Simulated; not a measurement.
**Settings and field gradients in KBr with Cs replacing K**

Cell: a supercell of KBr (CsCl type, Pm-3m) built from a Materials Project structure (computed, not necessarily an observed phase), with all atoms left at the host's positions.

Space group Fm-3m (No. 225); a = 16.1740 Å.

```
site  Wyckoff  site symmetry       x       y       z
  Cs       4a           m-3m  0.0000  0.0000  0.0000
  K2      24d           m.mm  0.0000  0.2500  0.2500
  K5       8c           -43m  0.2500  0.2500  0.2500
  K8      24e           4m.m  0.2500  0.5000  0.5000
 K12       4b           m-3m  0.5000  0.5000  0.5000
Br17      32f            .3m  0.1250  0.1250  0.1250
Br21      32f            .3m  0.3750  0.3750  0.3750
```

One atom of each set is listed; the run and its k-mesh use a cell of 32 atoms with edges of 11.44, 11.44, 11.44 Å.

Reference run. All values are calculated (DFT, PBE, plane waves and PAW, scalar-relativistic, 420 eV cutoff, Γ-centred 2×2×2 k-points, Fermi–Dirac smearing 0.01 eV), not measured.

It gives V_zz (10²¹ V/m²) Br17 -1.92 (η 0.00), among others. Each of these runs changes the input as listed (caps on SCF iterations aside):

A. total_charge: not typed → 6
B. crystal.symmetry: not typed → {detect: false}; scf.eigensolver.kind: not typed → davidson

(1) How does each run end, and how far do the gradients move?

Answers

(1) 

```csv
run,Br17 V_zz (η),"largest change of a gradient tensor, all atoms",note
A,-1.97 (0.00),1.16,converged; cell charge +6 on a uniform background; no gap left
B,-1.92 (0.00),0.00,converged
```

Run A moves them most, on Br21 (V_zz from -0.068 to 1.09); against its own size the tensor moves most on Br17 among sites above 0.3 (by 0.06, V_zz from -1.92 to -1.97). Run A holds a charge that the system can't hold, so its numbers aren't properties of the crystal.

On the reference run: The defect repeats with the cell of 32 atoms, so it feels its images: sites between two images don't show the values beside a lone defect, and zeros or small values of η there can come from the images' arrangement. Without spin–orbit coupling (the program notes it for Cs) the gradients can shift by some per cent, and by up to a factor of two, as the program warns. The neighbours have not yet relaxed around the defect (largest force 0.24 eV/Å), so a real crystal will differ.

Run times: 3 timed runs behind this (inputs of 32 atoms) needed 16 to 50 s of wall time each, on one thread of AMD EPYC 9B45 (Zen 5). Launch command: `dft run input.yaml --threads 1 --pin off --max-ram 3072MiB --backend cpu --events-out ev --progress --plain --runs-dir out`. The machines were shared with other jobs. The program was a development build.
